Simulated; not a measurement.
**CaS (Oldhamite): the effect of functional**

The system is CaS (Oldhamite).

```
Ca S
1.0
     0.00000    2.89876    2.89876
     2.89876    0.00000    2.89876
     2.89876    2.89876    0.00000
Ca S
1 1
Cartesian
  0.0000 0.0000 0.0000
  2.8988 2.8988 2.8988
```

The cell isn't the ideal one: volume scaled by 1.06.

Alike in all runs:

```yaml
Program: an electronic-structure code
Task: single point
Potentials_or_basis: built-in PAW
k_mesh: 8 × 8 × 8
Occupations: fermi-dirac, width 0.05 eV
Spin: no spin polarisation
```

```tsv
functional	cutoff	gap on the mesh (eV)	pressure (GPa)
LDA	420 eV (not typed: the program's choice for these potentials)	?	?
PBEsol	420 eV (not typed: the program's choice for these potentials)	2.35	-4.4
r2SCAN	500 eV (not typed: the program's choice for these potentials)	2.91	-2.9
```

Problem. What does the run with functional LDA give?

Solution. gap on the mesh 2.26 eV; pressure -6.4 GPa.

Caveats: the PAW data sets come from PBE, with cores solved anew for the run's functional, which leaves a small shift of forces and pressure.

A k mesh can miss the band edges.

Runs at the PBE level aren't shown here.

Wall times with 2 atoms in the input: LDA single point, 0.61 s; PBEsol single point, 0.7 s; r2SCAN single point, 1.5 s. They ran on 2 threads of Arm Neoverse V2. Each time covers all that its run computed. The hosts were shared with other jobs. The program was a development build.
